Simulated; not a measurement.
TiClO:

```xyz
6
Lattice="3.3800 0.0000 0.0000 0.0000 3.7900 0.0000 0.0000 0.0000 8.0300" Properties=species:S:1:pos:R:3 pbc="T T T"
Ti    1.6900    0.0000    7.0503
Ti    0.0000    1.8950    0.9797
Cl    0.0000    0.0000    5.4604
Cl    1.6900    1.8950    2.5696
O     0.0000    0.0000    0.5220
O     1.6900    1.8950    7.5080
```

Base run:

| Property | Result |
| --- | --- |
| Program | unnamed code |
| Functional | r2SCAN |
| Potentials or basis | built-in PAW |
| Cutoff | 500 eV |
| Density cutoff | 2000 eV |
| k mesh | 8 × 7 × 4 |
| Occupations | fermi-dirac, width 0.05 eV |
| Spin | no spin polarisation |
| Hubbard terms | Ti d U = 3 eV |

Its results: band gap on the k mesh none (metal or under the smearing width); pressure 3.0 GPa; largest force 1.563 eV/Å.

Problem. The run is repeated on the same cell with these changes: hubbard terms from Ti d U = 3 eV to Ti d U = 1 eV. What comes out?

Solution. Band gap on the k mesh none (metal or under the smearing width); pressure 0.9 GPa; largest force 1.467 eV/Å.

Caveats: the cell's inner coordinates are idealised or old, which leaves forces on the atoms; U without spin polarisation on a metal has little footing; the PAW data sets come from PBE, with cores solved anew for the run's functional, which leaves a small shift of forces and pressure.

Not every run made on this cell is shown here.

Cost: of two timed runs behind this (r2SCAN+U band structure; inputs of 6 atoms), the shorter took 46 s of wall time and the longer 47 s, on 2 threads of Arm Neoverse V1. Launch command: `dft run input.yaml --threads 2 --pin off --max-ram 5632MiB --backend cpu --events-out ev --progress --plain --runs-dir out`. The hosts were shared, and the program was a development build.
